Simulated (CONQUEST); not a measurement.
# Ti3Pt (Pm-3n) in CONQUEST: reference runs

How does Ti3Pt come out in PBE? The cell is run as given and disturbed.

All numbers are computed with CONQUEST 1.3; they aren't measurements. Logs are shortened: lines on timing, memory, paths and dates and some standing lists are left out, and cuts for length are marked.

## 1. The structure

The structure is cubic, space group Pm-3n (No. 223). Conventional cell: a = 5.030 Å, b = 5.030 Å, c = 5.030 Å, α = 90.00°, β = 90.00°, γ = 90.00°. Pt (site symmetry m-3) has 12 Ti at 2.81 Å as nearest neighbours. Ti (site symmetry -4m2) has 2 Ti at 2.51 to 2.52 Å and 4 Pt at 2.81 Å as nearest neighbours.

## 2. Single point, PBE

File Conquest_input:

```
IO.Title Ti3Pt
IO.Coordinates coords.dat
IO.FractionalAtomicCoords T
IO.Iprint 2
IO.Iprint_init 1
General.NumberOfSpecies 2
General.PseudopotentialType hamann
AtomMove.TypeOfRun static
AtomMove.FullStress T
Grid.GridCutoff 150
DM.SolutionMethod diagon
Diag.MPMesh T
Diag.GammaCentred T
Diag.MPMeshX 5
Diag.MPMeshY 5
Diag.MPMeshZ 5
Diag.kT 0.00183747
minE.SCTolerance 1e-6
SC.MaxIters 100
IO.AtomChargeOutput T
IO.DumpChargeDensity T
IO.DumpESPot T
%block ChemicalSpeciesLabel
1 195.080 Pt
2 47.880 Ti
%endblock
```

File coords.dat:

```
    9.5053224069     0.0000000000     0.0000000000
    0.0000000000     9.5053224069     0.0000000000
    0.0000000000     0.0000000000     9.5053224069
8
  0.5000000000   0.5000000000   0.5000000000 1 T T T
  0.0000000000   0.0000000000   0.0000000000 1 T T T
  0.2500000000   0.5000000000   0.0000000000 2 T T T
  0.7500000000   0.5000000000   0.0000000000 2 T T T
  0.0000000000   0.2500000000   0.5000000000 2 T T T
  0.5000000000   0.0000000000   0.2500000000 2 T T T
  0.0000000000   0.7500000000   0.5000000000 2 T T T
  0.5000000000   0.0000000000   0.7500000000 2 T T T
```

Potentials or basis: PseudoDojo NC PBE, DZP, grid cutoff 150 Ha.

On the command line:

```sh
$ OMP_NUM_THREADS=1 Conquest
```

Standard output:

```text
Simulation cell dimensions:     9.5053 a0 x     9.5053 a0 x     9.5053 a0

      Atomic coordinates (a0)
         Atom         X         Y         Z  Species
            1    4.7527    4.7527    4.7527        1
            2    0.0000    0.0000    0.0000        1
            3    2.3763    4.7527    0.0000        2
            4    7.1290    4.7527    0.0000        2
            5    0.0000    2.3763    4.7527        2
            6    4.7527    0.0000    2.3763        2
            7    0.0000    7.1290    4.7527        2
            8    4.7527    0.0000    7.1290        2

         Monkhorst-Pack mesh:   5 x   5 x   5 gamma-centred
        This calculation includes non-local pseudopotentials,
         with a maximum core radius of      8.22691935

    Job title: Ti3Pt
    Job to be run: static calculation

[... 5 lines left out ...]
      Using Fermi-Dirac smearing

    Integration grid size:     60 x   60 x   60

    Integration grid spacing:  0.158 a0 x 0.158 a0 x 0.158 a0

    Number of species:  2
    --------------------------------------------------------
    |   #  mass (au)  Charge (e)  SF Rad (a0)  NSF  Label  |
    --------------------------------------------------------
    |   1    195.080      18.000        7.604   19  Pt     |
    |   2     47.880      12.000        8.396   19  Ti     |
    --------------------------------------------------------
          SCF tolerance:                 0.00000100
          SCF iterations:               100

    The functional used will be GGA PBE96

           radial cut-off to be used is taken to be max PAO cut-off radius for this species:    7.292804

           greatest ang. mom. for making density from PAOs:  2

           radial cut-off to be used is taken to be max PAO cut-off radius for this species:    8.226919

           greatest ang. mom. for making density from PAOs:  2
    Minimum blocs/proc is     3375. Maximum blocs/proc is     3375
    set_atom_dens: In set_atomic_density, electrons :     108.000000000000
 matrix_size & matrix_size_padH =          152         152

    Screened ion int: energy:    -475.218332990668 Ha

    new_SC_potl: Starting.  Tolerance:  0.10000E-05

    PulayMixSC: Starting Pulay mixing, A_up =  0.500 A_dn =  0.500
    PulayMixSC: Spin non-polarised calculation.
          Harris-Foulkes Energy            :      -617.672201315011534 Ha
          GroundState Energy (E-(1/2)TS)   :      -617.673148443764944 Ha
          Free Energy (E-TS)               :      -617.674095572518468 Ha
          DFT Total Energy                 :      -616.373525525027617 Ha
          Total number of electrons        :       108.000000000004704
    PulayMixSC: Pulay iteration     1 residual:              0.39544E-02
          Harris-Foulkes Energy            :      -618.167025080786516 Ha
          GroundState Energy (E-(1/2)TS)   :      -618.168714189198454 Ha
          Free Energy (E-TS)               :      -618.170403297610278 Ha
          DFT Total Energy                 :      -615.440193296153552 Ha
          Total number of electrons        :       108.000058649190137
    PulayMixSC: Pulay iteration     2 residual:              0.49427E-02
          Harris-Foulkes Energy            :      -617.455083171830211 Ha
          GroundState Energy (E-(1/2)TS)   :      -617.456544089469617 Ha
          Free Energy (E-TS)               :      -617.458005007109023 Ha
          DFT Total Energy                 :      -617.419310310741480 Ha
          Total number of electrons        :       108.000067935518288
    PulayMixSC: Pulay iteration     3 residual:              0.66930E-03
          Harris-Foulkes Energy            :      -617.448217330504576 Ha
          GroundState Energy (E-(1/2)TS)   :      -617.449625090025847 Ha
          Free Energy (E-TS)               :      -617.451032849547232 Ha
          DFT Total Energy                 :      -617.442139170956580 Ha
          Total number of electrons        :       108.000090735949371
    PulayMixSC: Pulay iteration     4 residual:              0.32136E-03
          Harris-Foulkes Energy            :      -617.447141205304206 Ha
          GroundState Energy (E-(1/2)TS)   :      -617.448559077410323 Ha
          Free Energy (E-TS)               :      -617.449976949516440 Ha
          DFT Total Energy                 :      -617.447113061547043 Ha
          Total number of electrons        :       108.000109906027205
    PulayMixSC: Pulay iteration     5 residual:              0.47113E-04
          Harris-Foulkes Energy            :      -617.447151804717237 Ha
          GroundState Energy (E-(1/2)TS)   :      -617.448564830170881 Ha
          Free Energy (E-TS)               :      -617.449977855624638 Ha
          DFT Total Energy                 :      -617.447103963120071 Ha
          Total number of electrons        :       108.000118555801919
    PulayMixSC: Pulay iteration     6 residual:              0.23091E-04
          Harris-Foulkes Energy            :      -617.447141331035709 Ha
          GroundState Energy (E-(1/2)TS)   :      -617.448555795671950 Ha
          Free Energy (E-TS)               :      -617.449970260308305 Ha
          DFT Total Energy                 :      -617.447139059365668 Ha
          Total number of electrons        :       108.000119495437502
    PulayMixSC: Pulay iteration     7 residual:              0.51829E-05
          Harris-Foulkes Energy            :      -617.447140325426176 Ha
          GroundState Energy (E-(1/2)TS)   :      -617.448554859631031 Ha
          Free Energy (E-TS)               :      -617.449969393835886 Ha
          DFT Total Energy                 :      -617.447140294131714 Ha
          Total number of electrons        :       108.000119369358259
    PulayMixSC: Pulay iteration     8 residual:              0.71511E-06
    PulayMixSC: Reached SCF tolerance of  0.71511E-06 after      8 iterations
      | Number of electrons      =       108.000119
      |* band energy as 2Tr[K.H] =      -140.168387017645102 Ha
      |  screened ion-ion energy =      -475.218332990668273 Ha
      |  Ha correction           =         5.237298964104045 Ha
      |  XC correction           =        -7.297765264983917 Ha
      | GS Energy as E-(1/2)TS   =      -617.448554859631031 Ha
      | Free Energy as E-TS      =      -617.449969393835886 Ha
      |* Harris-Foulkes energy   =      -617.447140325426176 Ha
      |* DFT total energy        =      -617.447140294131714 Ha
      |  estimated accuracy      =        -0.000000031294462 Ha

    force: Forces on atoms (Ha/a0)
    force:  Atom   X              Y              Z
    force:     1   0.0000000001   0.0000000001   0.0000000000
    force:     2  -0.0000000001  -0.0000000001  -0.0000000000
    force:     3  -0.0000000002   0.0000000001  -0.0000000000
    force:     4   0.0000000002   0.0000000001  -0.0000000000
    force:     5  -0.0000000001   0.0000000004   0.0000000000
    force:     6   0.0000000001  -0.0000000001  -0.0000000002
    force:     7  -0.0000000001  -0.0000000004   0.0000000000
    force:     8   0.0000000001  -0.0000000001   0.0000000002

    force: Maximum force :        0.00000000(Ha/a0) on atom         5 in y direction
    force: Force Residual:        0.00000000 Ha/a0
    force: Total stress:         -2.83897916     0.00000000     0.00000000 GPa
                             0.00000000    -2.83897932     0.00000000
                             0.00000000     0.00000000    -2.83897946
    force: Average pressure:      2.83897931 GPa

    force: Finished force
    get_E_and_F: Change in energy during last step of electronic optimisation:  0.10056E-05

    BIBLIOGRAPHY: Please consider citing the following references in the conquest.bib file

    CONQUEST:         Bowler2002pt, Miyazaki2004, Nakata2020
    Basis:            Bowler2019
    DM:               Bowler:2006xr
    Pseudopotentials: Hamann2013, Bowler2019
    XC functional:    Perdew1996
```

It took 4.2 min on 1 thread of Intel Xeon Platinum 8488C (Sapphire Rapids), shared host; peak memory 3.2 GiB.

What came out:

```
Free energy            : -16801.6696 eV
Pressure               : 2.8 GPa
Band gap on the k mesh : none (metal or under the smearing width)
Mulliken charges       : Pt -0.70; Ti +0.23 e
```

Levels at points of the mesh, in eV from the Fermi level:
| k point | band 51 | band 52 | band 53 | band 54 | band 55 | band 56 | band 57 | band 58 |
| --- | --- | --- | --- | --- | --- | --- | --- | --- |
| (0.00, 0.00, 0.00) | -0.88 | -0.86 | -0.86 | -0.86 | -0.41 | -0.41 | -0.32 | 1.00 |

Caveat: Mulliken charges move with the basis; the basis of atomic orbitals isn't converged, which shifts pressures, moduli and gaps.

## 3. Single point, PBE (atoms moved at random, drawn with an rms of 0.05 Å)

Conquest_input, as its differences from that of step 2:

```diff
@@ -20,4 +20,2 @@
 IO.AtomChargeOutput T
-IO.DumpChargeDensity T
-IO.DumpESPot T
 %block ChemicalSpeciesLabel
```

File coords.dat:

```
    9.5053224069     0.0000000000     0.0000000000
    0.0000000000     9.5053224069     0.0000000000
    0.0000000000     0.0000000000     9.5053224069
8
  0.5081870000   0.4928110000   0.4928090000 1 T T T
  0.0050290000   0.0068810000   0.9940810000 1 T T T
  0.2539520000   0.5011460000   0.0040410000 2 T T T
  0.7476040000   0.5003950000   0.9938200000 2 T T T
  0.0073760000   0.2477620000   0.4948210000 2 T T T
  0.5040690000   0.0089980000   0.2528520000 2 T T T
  0.0130220000   0.7349550000   0.4953100000 2 T T T
  0.5017700000   0.0016740000   0.7573760000 2 T T T
```

Potentials or basis: PseudoDojo NC PBE, DZP, grid cutoff 150 Ha.

On the command line:

```sh
$ OMP_NUM_THREADS=1 Conquest
```

Standard output:

```text
Simulation cell dimensions:     9.5053 a0 x     9.5053 a0 x     9.5053 a0

      Atomic coordinates (a0)
         Atom         X         Y         Z  Species
            1    4.8305    4.6843    4.6843        1
            2    0.0478    0.0654    9.4491        1
            3    2.4139    4.7636    0.0384        2
            4    7.1062    4.7564    9.4466        2
            5    0.0701    2.3551    4.7034        2
            6    4.7913    0.0855    2.4034        2
            7    0.1238    6.9860    4.7081        2
            8    4.7695    0.0159    7.1991        2

         Monkhorst-Pack mesh:   5 x   5 x   5 gamma-centred
        This calculation includes non-local pseudopotentials,
         with a maximum core radius of      8.22691935

    Job title: Ti3Pt
    Job to be run: static calculation

[... 5 lines left out ...]
      Using Fermi-Dirac smearing

    Integration grid size:     60 x   60 x   60

    Integration grid spacing:  0.158 a0 x 0.158 a0 x 0.158 a0

    Number of species:  2
    --------------------------------------------------------
    |   #  mass (au)  Charge (e)  SF Rad (a0)  NSF  Label  |
    --------------------------------------------------------
    |   1    195.080      18.000        7.604   19  Pt     |
    |   2     47.880      12.000        8.396   19  Ti     |
    --------------------------------------------------------
          SCF tolerance:                 0.00000100
          SCF iterations:               100

[... 136 lines left out ...]
          GroundState Energy (E-(1/2)TS)   :      -617.445284049489601 Ha
          Free Energy (E-TS)               :      -617.446683759540178 Ha
          DFT Total Energy                 :      -617.443883511160038 Ha
          Total number of electrons        :       108.000139136789954
    PulayMixSC: Pulay iteration    20 residual:              0.25406E-05
          Harris-Foulkes Energy            :      -617.443883556602600 Ha
          GroundState Energy (E-(1/2)TS)   :      -617.445283295636386 Ha
          Free Energy (E-TS)               :      -617.446683034670059 Ha
          DFT Total Energy                 :      -617.443883520124587 Ha
          Total number of electrons        :       108.000139400866857
    PulayMixSC: Pulay iteration    21 residual:              0.62635E-06
    PulayMixSC: Reached SCF tolerance of  0.62635E-06 after     21 iterations
      | Number of electrons      =       108.000139
      |* band energy as 2Tr[K.H] =      -140.164442539428421 Ha
      |  screened ion-ion energy =      -475.186851689157606 Ha
      |  Ha correction           =         5.202735928060900 Ha
      |  XC correction           =        -7.295324207365100 Ha
      | GS Energy as E-(1/2)TS   =      -617.445283295636386 Ha
      | Free Energy as E-TS      =      -617.446683034670059 Ha
      |* Harris-Foulkes energy   =      -617.443883556602600 Ha
      |* DFT total energy        =      -617.443883520124587 Ha
      |  estimated accuracy      =        -0.000000036478013 Ha

    force: Forces on atoms (Ha/a0)
    force:  Atom   X              Y              Z
    force:     1  -0.0012446814   0.0087321152   0.0067918484
    force:     2  -0.0013304489  -0.0083015160   0.0036740737
    force:     3  -0.0036991654   0.0017488428  -0.0061361452
    force:     4   0.0081954774   0.0018721373   0.0005675218
    force:     5  -0.0020542824  -0.0083503167   0.0013773682
    force:     6   0.0017344900  -0.0082544163  -0.0001260077
    force:     7  -0.0048869540   0.0153085428   0.0015309124
    force:     8   0.0032199927  -0.0028690401  -0.0077909043

    force: Maximum force :        0.01530854(Ha/a0) on atom         7 in y direction
    force: Force Residual:        0.01012657 Ha/a0
    force: Total stress:         -3.43880534    -0.06600494     0.12909167 GPa
                            -0.06600494    -2.91444512     0.02910622
                             0.12909167     0.02910622    -2.89190329
    force: Average pressure:      3.08171792 GPa

    force: Finished force
    get_E_and_F: Change in energy during last step of electronic optimisation:  0.78284E-06

    BIBLIOGRAPHY: Please consider citing the following references in the conquest.bib file

    CONQUEST:         Bowler2002pt, Miyazaki2004, Nakata2020
    Basis:            Bowler2019
    DM:               Bowler:2006xr
    Pseudopotentials: Hamann2013, Bowler2019
    XC functional:    Perdew1996
```

It took 7.9 min on 1 thread of Intel Xeon Platinum 8488C (Sapphire Rapids), shared host; peak memory 3.2 GiB.

Results:

```yaml
Free_energy: -16801.5802 eV
Pressure: 3.1 GPa
Largest_force: 0.830 eV/Å
Band_gap_on_the_k_mesh: none (metal or under the smearing width)
Mulliken_charges: Pt -0.70, -0.69; Ti +0.23, +0.24 e
```

Forces in eV/Å, atoms in the order of the input:
```
Pt  -0.064  0.449  0.349
Pt  -0.068 -0.427  0.189
Ti  -0.190  0.090 -0.316
Ti   0.421  0.096  0.029
Ti  -0.106 -0.429  0.071
Ti   0.089 -0.424 -0.006
Ti  -0.251  0.787  0.079
Ti   0.166 -0.148 -0.401
```

Stress tensor (GPa, compression positive):
```
 3.44  0.07 -0.13
 0.07  2.91 -0.03
-0.13 -0.03  2.89
```

Levels at points of the mesh, in eV from the Fermi level:
```csv
k point,band 51,band 52,band 53,band 54,band 55,band 56,band 57,band 58
"(0.00, 0.00, 0.00)",-0.89,-0.86,-0.85,-0.83,-0.43,-0.40,-0.31,0.93
```

Caveat: Mulliken charges move with the basis; the basis of atomic orbitals isn't converged, which shifts pressures, moduli and gaps.
